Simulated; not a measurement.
# AuSb2 (Sb2Au-type): zero-pressure volume and bulk modulus with revPBE

An exercise on one series of results from a longer session: the logs are not shown, and one member is left open.

Computed with an electronic-structure code (DFT revPBE, scalar-relativistic, plane waves, PAW, unless a step's input says otherwise).

2 further runs of the same task are left out: 2 for a known fault of the program. Runs told in other sessions of the task aren't counted.

## The system as given

It takes space group Fm-3m (No. 225, cubic). The conventional cell has a = 6.656 Å, b = 6.656 Å, c = 6.656 Å, α = 90.00°, β = 90.00°, γ = 90.00°. Sb (site symmetry -43m) has 4 Au at 2.88 Å in its first shell of neighbours. Around Au (site symmetry m-3m) lie 8 Sb at 2.88 Å.

As a file:

```xyz
3
Lattice="0.0000 3.3280 3.3280 3.3280 0.0000 3.3280 3.3280 3.3280 0.0000" Properties=species:S:1:pos:R:3 pbc="T T T"
Sb    1.6640    1.6640    1.6640
Sb    4.9920    4.9920    4.9920
Au    0.0000    0.0000    0.0000
```

An earlier run on this cell at PBE gave 9.40 GPa at 24.573 Å³/atom (6×6×6 mesh), metallic. The cell is compressed at this level.

The first run:

Input file input.yaml:

```yaml
crystal:
  lattice:
    - [0.0, 3.3280001941, 3.3280001941]
    - [3.3280001941, 0.0, 3.3280001941]
    - [3.3280001941, 3.3280001941, 0.0]
  atoms:
    - { symbol: Sb, position: [0.25, 0.25, 0.25] }
    - { symbol: Sb, position: [0.75, 0.75, 0.75] }
    - { symbol: Au, position: [0.0, 0.0, 0.0] }
basis:
  ecutwfc: 420
  ecutrho_ratio: 4
kpoints:
  mp_grid: { grid: [6, 6, 6] }
hamiltonian:
  xc: revpbe
scf:
  occupations: { method: gaussian, width: 0.05 }
output:
  forces: true
  stress: true
  eigenvalues: true
```

Command:

```sh
dft run input.yaml --threads 4 --pin off --max-ram 8192MiB --backend cpu --events-out ev --progress --plain --runs-dir out
```

Steps of the session up to this table: At the given cell; Stepping to 26.346 Å³/atom; Stepping to 27.683 Å³/atom; Volume × 0.98 of the new zero; Volume × 1.02 of the new zero; Volume × 0.96 of the new zero; Volume × 1.04 of the new zero.

One table of the session follows, with a row left open; its other results are not shown here.

It belongs to the step «Energy and pressure against volume». 

| volume (Å³/atom) | energy (meV/atom) | pressure (GPa) |
| --- | --- | --- |
| 26.575 | 10.25 | 3.07 |
| 27.129 | ? | ? |
| 27.683 | 0.00 | 0.02 |
| 28.236 | 2.18 | -1.26 |
| 28.790 | 8.52 | -2.38 |

Estimate the missing values for volume (Å³/atom) = 27.129.

Worked estimate for «energy (meV/atom)». A straight line through the neighbours (26.575, 10.25) and (27.683, 0.00) gives 10.25 + (0.00 − 10.25) × (27.129 − 26.575) / (27.683 − 26.575) = 5.12; a parabola fitted to 3 rows on both sides gives 2.69.

The run gave: energy (meV/atom): 2.49; pressure (GPa): 1.45. In «energy (meV/atom)» the line misses by +2.63 and the parabola by +0.20.

Wall-clock times with 3 atoms in the input, where recorded: PBE single point, 0.79 s; revPBE single point (7 runs), 1.1 to 2 s each. They ran on 4 threads of Arm Neoverse V1. The times give a sense of scale, and aren't a controlled comparison. The hosts were shared, so the times are rough. The program was a development build.
